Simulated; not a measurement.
Crystal: ZrPRu.

```
CELL_PARAMETERS angstrom
6.45151 0.00000 0.00000
0.00000 3.88284 0.00000
0.00000 0.00000 7.31374
ATOMIC_POSITIONS crystal
Ru 0.65089 0.75000 0.93901
Ru 0.15089 0.75000 0.56099
Ru 0.84911 0.25000 0.43901
Ru 0.34911 0.25000 0.06099
Zr 0.47895 0.25000 0.68171
Zr 0.02105 0.75000 0.18171
Zr 0.97895 0.25000 0.81829
Zr 0.52105 0.75000 0.31829
P 0.77598 0.75000 0.62061
P 0.27598 0.75000 0.87939
P 0.22402 0.25000 0.37939
P 0.72402 0.25000 0.12061
```

The cell comes from a database or a generator and needn't be the stable form of this composition.

Base run:

```yaml
Program: an electronic-structure code
Functional: LDA
Potentials_or_basis: all-electron LAPW, scalar-relativistic
Cutoff: 253 eV (chosen from the basis error)
Basis_error_allowed: 0.002 eV/atom
k_mesh: 4 × 7 × 4
Occupations: fermi-dirac, width 0.05 eV
Spin: no spin polarisation
```

Its results: pressure -8.2 GPa; largest force 0.127 eV/Å.

Task: The run is repeated on the same cell with these changes: functional from LDA to PBEsol. What comes out?

Result: Pressure -4.4 GPa; largest force 0.102 eV/Å.

PBEsol binds less tightly than LDA, so the same cell stands under more pressure.

Wall times with 12 atoms in the input: PBEsol band structure, 37 s; LDA band structure, 38 s. They ran on 8 threads of Intel Xeon 6975P-C (Granite Rapids). This isn't a like-for-like benchmark. The hosts were shared with other jobs. The program was a development build.
